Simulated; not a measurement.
The cell is COD entry 4343902, as deposited and not checked against the literature; nothing was relaxed.

Input and log of a run on LaI: DFT, PBE, all-electron LAPW, scalar-relativistic.

```yaml
crystal:
  lattice:
    - [3.9292012919, 0.0, 0.0]
    - [-1.9646006459, 3.4027881353, 0.0]
    - [0.0, 0.0, 9.712]
  atoms:
    - { symbol: La, position: [0.0, 0.0, 0.0] }
    - { symbol: La, position: [0.0, 0.0, 0.5] }
    - { symbol: I, position: [0.3333333333, 0.6666666667, 0.25] }
    - { symbol: I, position: [0.6666666667, 0.3333333333, 0.75] }
kpoints:
  mp_grid: { grid: [9, 9, 3] }
  band_path:
    path:
      - [0.0, 0.0, 0.0]
      - [0.5, 0.0, 0.0]
      - [0.3333333333, 0.3333333333, 0.0]
      - [0.0, 0.0, 0.0]
      - [0.0, 0.0, 0.5]
      - [0.5, 0.0, 0.5]
      - [0.3333333333, 0.3333333333, 0.5]
      - [0.0, 0.0, 0.5]
      - [0.5, 0.0, 0.5]
    npoints: 8
scf:
  occupations: { method: fermi_dirac, width: 0.03 }
hamiltonian:
  xc: pbe
  pseudopotentials: { kind: all_electron, lapw: { basis_error: 0.001 } }
output:
  forces: true
  stress: true
  eigenvalues: true
  populations: true
  dos: { projected: true, de: 0.2, e_range: [-14, 8] }
```

What the program printed:

```
La: projections on atomic orbitals take those of the free atom 1s2 2s2 2p6 3s2 3p6 3d10 4s2 4p6 4d10 4f0 5s2 5p6 5d1 6s2, of charge +0.00 (hamiltonian.pseudopotentials.projection_atoms)
I: projections on atomic orbitals take those of the free atom 1s2 2s2 2p6 3s2 3p6 3d10 4s2 4p6 4d10 5s2 5p5, of charge +0.00 (hamiltonian.pseudopotentials.projection_atoms)
LAPW: plane waves up to 6.258 Å⁻¹, error target 1.0e-3 eV per atom; small_component_spin mean_spin; I in spheres of 1.653 Å, 25 of its electrons in bands, Dirac shells []; La in spheres of 1.670 Å, 29 of its electrons in bands, Dirac shells []
Engine: dft
Pseudopotentials: kind: all_electron
Pseudopotential: La, LAPW, valence charge 29, Koelling and Harmon's equation, gaussian nucleus
Pseudopotential: I, LAPW, valence charge 25, Koelling and Harmon's equation, gaussian nucleus
Functional definition: PBE
  parameter kappa = 0.804
  parameter beta = 0.06672455060314922
  exchange = pbe_x(kappa = kappa, mu = beta*pi^2/3)
  correlation = pbe_c(beta = beta)
Crystal: 4 atoms, lattice volume = 129.852 Å³
Basis set: ecut = 149.20688262752725 eV, 535 PW (Γ), exchange–correlation at level 2
Bands: 65, of which v1, the nominal top of the filled ones, is band 54 counted from 1 (53 counted from 0)
Symmetry: 24 space group operations
Space group: P63/mmc (ITA 194), of the structure as read, at distance tolerance 5.1e-5 Å
k-points: 24 of 243
Non-local potential: La, projectors of the file, none
Non-local potential: I, projectors of the file, none
Initial density: superposition of atomic densities (chi_scale 0.1, normalization cell, long waves kept (reshape's long-wave potential 0.00 eV rms))
Initial wavefunctions: plane waves of lowest kinetic energy (no species holds an atomic orbital)
Functional: x = pbe(κ = 0.804, μ = 0.2195149727645171), c = pbe(β = 0.06672455060314922)
iter 1 solved again at ethr=1.37e-3 eV; its pass at ethr=1.00e-1 eV (dr2=1.48e0 eV) is discarded
SCF iter   1: F=—  HF=-849505.092624 eV  |F-HF|=—  |Δ(HF+E_count)|=         —  Δρ=1.54e-2  dr2=1.48e0  ethr=1.37e-3  ⟨swp⟩=2.0  Hψ=9705  notcnv=0
preconditioner: auto → Kerker (q_TF=auto, 2.646 Å⁻¹)  [metal: Δε(μ)=0.004 eV  Ē_g=10.651 eV  σ=0.030 eV  W_gap=0.03  n_scr=38 (ndim 8)  ℏωp=18.4 eV  f_vac=0.000  D(μ)=3.00/eV (n_scr^D=24)]
SCF iter   2: F=—  HF=-849504.664470 eV  |F-HF|=—  |Δ(HF+E_count)|=   4.28e-1  Δρ=9.89e-3  dr2=5.76e-1  ethr=1.37e-3  ⟨swp⟩=3.0  Hψ=5399  notcnv=0
SCF iter   3: F=—  HF=-849504.589045 eV  |F-HF|=—  |Δ(HF+E_count)|=   7.54e-2  Δρ=7.82e-3  dr2=3.88e-1  ethr=5.34e-4  ⟨swp⟩=2.0  Hψ=4977  notcnv=0
SCF iter   4: F=—  HF=-849504.484344 eV  |F-HF|=—  |Δ(HF+E_count)|=   1.05e-1  Δρ=2.94e-3  dr2=5.11e-2  ethr=3.59e-4  ⟨swp⟩=3.0  Hψ=5175  notcnv=0
iter 5 solved again at ethr=1.40e-6 eV; its pass at ethr=4.73e-5 eV (dr2=1.51e-3 eV) is discarded
SCF iter   5: F=—  HF=-849504.468076 eV  |F-HF|=—  |Δ(HF+E_count)|=         —  Δρ=8.86e-4  dr2=1.51e-3  ethr=1.40e-6  ⟨swp⟩=2.0  Hψ=8477  notcnv=0
the basis was enlarged: its passes take 632.4 KiB over the memory plan, 1 of 1 planned eigensolver slots
SCF iter   6: F=—  HF=-849504.468209 eV  |F-HF|=—  |Δ(HF+E_count)|=   1.33e-4  Δρ=4.89e-4  dr2=3.95e-4  ethr=1.40e-6  ⟨swp⟩=3.0  Hψ=5082  notcnv=0
SCF iter   7: F=—  HF=-849504.468379 eV  |F-HF|=—  |Δ(HF+E_count)|=   1.70e-4  Δρ=2.35e-4  dr2=1.13e-4  ethr=3.66e-7  ⟨swp⟩=2.9  Hψ=5084  notcnv=0
SCF iter   8: F=—  HF=-849504.468435 eV  |F-HF|=—  |Δ(HF+E_count)|=   5.56e-5  Δρ=4.97e-5  dr2=4.89e-6  ethr=1.05e-7  ⟨swp⟩=3.0  Hψ=5166  notcnv=0
SCF iter   9: F=—  HF=-849504.468408 eV  |F-HF|=—  |Δ(HF+E_count)|=   2.63e-5  Δρ=2.42e-5  dr2=8.37e-7  ethr=4.52e-9  ⟨swp⟩=3.0  Hψ=5057  notcnv=0
SCF iter  10: F=-849504.468409 eV  HF=-849504.468409 eV  |F-HF|=5.86e-8  |Δ(HF+E_count)|=   7.03e-7  Δρ=5.93e-6  dr2=9.72e-8  ethr=7.75e-10  ⟨swp⟩=3.0  Hψ=5186  notcnv=0
SCF 1 converged in 10 iterations: F = -849504.468409 eV  dr2 = 9.72e-8
NSCF: frozen V_eff on 65 k-points
SCF converged after 10 iterations
Free energy (F): -849504.468409 eV
Harris-Foulkes:  -849504.468409 eV  (|F-HF|=5.86e-8)
Internal energy: -849504.460248 eV  (E = F + TS)
E sigma→0 (E₀):  -849504.464328 eV
Entropy (-TS):   -0.008161 eV (-2.040 meV/atom)
Fermi energy:    15.054680 eV
--- Per-component energies (eV) ---
  E_band       = -7299.854355
  E_kinetic    = 903549.093442
  E_xc         = -20985.177201
  E_electrostatic = -1732068.376489  (all electrons and nuclei)
  E_smearing   = -0.008161  (= −TS)
  E_closure    = 0.000000  (closes the sum)
  E_atoms      = -849487.469885  (free atoms, spherical and without spin; not in F)
  Σ components = -849504.468409   (vs F -849504.468409, Δ=0.00e0)
  Basis errors (estimates in eV, not in F): energy 3.6e-4 per atom: plane waves 3.1e-4 (1.7e-4 summed), levels above the bands 3.9e-21, relativity 3.9e-9, radial functions 4.6e-5, core shells 2.3e-10; eigenvalues (radial functions only) 1.0e-6; not estimated: angular momenta, meshes, grids; target (lapw.basis_error) 1.0e-3; muffin-tin radii I 1.653 Å, La 1.670 Å
--- Forces (eV/Å), atoms counted from 1 ---
  atom   1  La    -0.00000000     0.00000000    -0.00000000
  atom   2  La    -0.00000000     0.00000000     0.00000000
  atom   3  I      0.00000000    -0.00000000     0.00000000
  atom   4  I     -0.00000000     0.00000000     0.00000000
  max |Σ_I F_I| component: 4.63e-18 eV/Å
--- Stress (GPa, compression-positive) ---
        1.361239       0.000000       0.000000
        0.000000       1.361239       0.000000
        0.000000       0.000000       0.726326
  P = ⅓ Tr σ = 1.1496 GPa (11.496 kbar)
--- Band table (eV; the first three rows and the last of 24) ---
  k-point 0: bands = ["-245.1653", "-245.1653", "-178.7506", "-178.7506", "-178.7506", "-178.7506", "-178.7424", "-178.7424", "-162.2306", "-162.2306", "-109.2439", "-109.2439", "-109.2136", "-109.2136", "-109.2136", "-109.2136", "-82.7450", "-82.7450", "-82.7450", "-82.7450", "-82.7304", "-82.7304", "-82.7304", "-82.7304", "-82.7218", "-82.7218", "-32.0361", "-32.0361", "-32.0333", "-32.0333", "-32.0333", "-32.0333", "-32.0034", "-32.0034", "-32.0034", "-32.0034", "-18.3651", "-18.3598", "-2.8915", "-2.3218", "-1.6840", "-1.6840", "-1.6736", "-1.6736", "-0.2227", "0.7518", "8.7155", "10.3010", "11.4902", "11.4902", "11.9105", "11.9105", "13.0188", "14.8697", "15.6945", "15.7576", "15.7576", "16.0167", "16.0546", "16.2159", "16.2159", "16.2806", "16.2806", "16.2970", "16.2970"]
  k-point 1: bands = ["-245.1653", "-245.1653", "-178.7506", "-178.7506", "-178.7506", "-178.7506", "-178.7424", "-178.7424", "-162.2306", "-162.2306", "-109.2439", "-109.2439", "-109.2136", "-109.2136", "-109.2136", "-109.2136", "-82.7450", "-82.7450", "-82.7450", "-82.7450", "-82.7304", "-82.7304", "-82.7304", "-82.7304", "-82.7218", "-82.7218", "-32.0361", "-32.0361", "-32.0333", "-32.0333", "-32.0333", "-32.0333", "-32.0034", "-32.0034", "-32.0034", "-32.0034", "-18.3638", "-18.3612", "-2.7764", "-2.4994", "-1.6814", "-1.6814", "-1.6762", "-1.6762", "0.0486", "0.5274", "9.0452", "9.8078", "11.5840", "11.5840", "11.7926", "11.7926", "13.4807", "14.3123", "15.8934", "15.9085", "15.9085", "15.9874", "16.1167", "16.1167", "16.1777", "16.3010", "16.3010", "16.3038", "16.3038"]
  k-point 2: bands = ["-245.1653", "-245.1653", "-178.7506", "-178.7506", "-178.7506", "-178.7506", "-178.7424", "-178.7424", "-162.2306", "-162.2306", "-109.2439", "-109.2439", "-109.2136", "-109.2136", "-109.2136", "-109.2136", "-82.7450", "-82.7450", "-82.7450", "-82.7450", "-82.7304", "-82.7304", "-82.7304", "-82.7304", "-82.7218", "-82.7218", "-32.0360", "-32.0360", "-32.0334", "-32.0334", "-32.0333", "-32.0333", "-32.0034", "-32.0034", "-32.0032", "-32.0032", "-18.3560", "-18.3509", "-2.8336", "-2.3015", "-1.8277", "-1.7718", "-1.7057", "-1.6941", "-0.0873", "0.7270", "8.8957", "10.1760", "11.1030", "11.2781", "11.4072", "11.7887", "13.2807", "14.9998", "15.4543", "15.5715", "15.8861", "15.8967", "16.1778", "16.2118", "16.2273", "16.2566", "16.2720", "16.3704", "16.4367"]
  k-point 23: bands = ["-245.1653", "-245.1653", "-178.7506", "-178.7506", "-178.7506", "-178.7506", "-178.7424", "-178.7424", "-162.2306", "-162.2306", "-109.2439", "-109.2439", "-109.2136", "-109.2136", "-109.2136", "-109.2136", "-82.7450", "-82.7450", "-82.7450", "-82.7450", "-82.7304", "-82.7304", "-82.7304", "-82.7304", "-82.7218", "-82.7218", "-32.0350", "-32.0350", "-32.0338", "-32.0338", "-32.0337", "-32.0337", "-32.0023", "-32.0023", "-32.0022", "-32.0022", "-18.2754", "-18.2735", "-2.3267", "-2.3267", "-2.2242", "-2.2242", "-2.2131", "-2.1519", "0.6878", "0.6878", "9.1635", "9.1635", "9.2575", "9.7553", "10.0055", "10.0055", "15.0532", "15.0532", "15.6410", "15.6410", "15.9674", "15.9674", "16.0709", "16.0917", "16.3950", "16.4150", "16.4150", "16.4479", "16.4871"]
--- Löwdin populations: 4 sites ---
  site symbol       q [e]
     0     La     57.1242
     1     La     57.1242
     2      I     52.7876
     3      I     52.7876
  spilling = 0.000803 (of n_electrons = 220.000000)
```

Run time: the run behind this (4 atoms in its input) took 52 s (wall time) on one thread (processor not recorded). The program was a development build.
